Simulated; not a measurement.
Fe2B:

```
Fe B
1.0
    -2.54950    2.54950    2.12000
     2.54950   -2.54950    2.12000
     2.54950    2.54950   -2.12000
Fe B
4 2
Direct
  0.66700 0.83300 0.50000
  0.83300 0.33300 0.16600
  0.33300 0.16700 0.50000
  0.16700 0.66700 0.83400
  0.25000 0.25000 0.00000
  0.75000 0.75000 0.00000
```

Alike in all runs: program unnamed; functional PBE; potentials or basis built-in PAW; cutoff 420 eV (not typed: the program's choice for these potentials); k mesh 8 × 8 × 8; occupations fermi-dirac, width 0.05 eV.

Starts and where they ended:

```tsv
start	free energy over the lowest (meV/atom)	net moment (μB)	site or absolute moments (μB)	gap
no spin polarisation	150.2	-	-	none (metal or under the smearing width)
collinear spin, ferrimagnetic start of up to 3 μB	0.0	7.54	Fe +1.93; B -0.12	none (metal or under the smearing width)
collinear spin, antiferromagnetic start of up to 3 μB	103.5	0.00	Fe +1.57, -1.57; B +0.00	none (metal or under the smearing width)
collinear spin, ferromagnetic start of up to 3 μB	0.0	7.54	Fe +1.93; B -0.12	none (metal or under the smearing width)
collinear spin, random start of up to 2.89 μB	0.0	-7.54	Fe -1.93; B +0.12	none (metal or under the smearing width)
```

The spin-polarised runs without a constraint all converged, yet they end up to 103 meV/atom apart: a converged run can sit in a state that isn't the lowest. Allowing spin polarisation gains 150 meV/atom. A still lower state may exist.

Caveats: the starting moments weren't kept (some runs); the magnetic or orbital state may not be the lowest (some runs).

Timing: 5 timed runs behind this (PBE single point; inputs of 6 atoms) took 2.8 s to 1.8 min of wall time each (median 24 s), on 2 threads of Arm Neoverse V2. Launch command: `dft run input.yaml --threads 2 --pin off --max-ram 5632MiB --backend cpu --events-out ev --progress --plain --runs-dir out`. The hosts were shared with other jobs. The program was a development build.
